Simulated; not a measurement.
Write the native input for the program that does the following.

```
Task                : band structure
Functional          : PBEsol
Potentials or basis : all-electron PAW datasets made for the crystal
Cutoff              : 280 eV (chosen from the basis error)
k mesh              : 11 × 11 × 11
Occupations         : fermi-dirac, width 0.05 eV
Spin                : collinear spin, ferromagnetic start
Starting moments    : [0.0, 2.0] μB
```

CoPd:

```
Pd Co
1.0
     1.34593    0.77707    4.29392
    -1.34593    0.77707    4.29392
     0.00000   -1.55415    4.29392
Pd Co
1 1
Direct
  0.50000 0.50000 0.50000
  0.00000 0.00000 0.00000
```

The cell comes from a database or a generator and needn't be the stable form of this composition.

The input as run:

input.yaml

```yaml
crystal:
  lattice:
    - [1.3459330638, 0.7770748167, 4.2939193827]
    - [-1.3459330638, 0.7770748167, 4.2939193827]
    - [0.0, -1.5541496334, 4.2939193827]
  atoms:
    - { symbol: Pd, position: [0.5, 0.5, 0.5] }
    - { symbol: Co, position: [0.0, 0.0, 0.0], spin: 2.0 }
kpoints:
  mp_grid: { grid: [11, 11, 11] }
  band_path:
    path:
      - [0.0, 0.0, 0.0]
      - [0.5, 0.0, 0.0]
      - [0.5, 0.1885003314, -0.1885003314]
    npoints: 10
scf:
  occupations: { method: fermi_dirac, width: 0.05 }
hamiltonian:
  xc: pbesol
  pseudopotentials: { kind: all_electron, datasets: crystal }
magnetization:
  spin_polarized: true
output:
  forces: true
  stress: true
  eigenvalues: true
```

Potentials or basis: all-electron PAW datasets made for the crystal.

Launch:

```console
$ dft run input.yaml --threads 2 --pin off --max-ram 6144MiB --backend cpu --events-out ev --progress --plain --runs-dir out
```

It gave:

| Quantity | Value |
| --- | --- |
| Pressure | -10.1 GPa |
| Band gap along the path | none (metal or under the smearing width) |
| Net moment | 2.19 μB per cell |
| Absolute moment | 2.39 μB per cell |
| Site moments | Pd +0.30; Co +1.98 μB |

It took 38 s on 2 threads of Arm Neoverse V2 (shared host), peak memory 1.2 GiB.
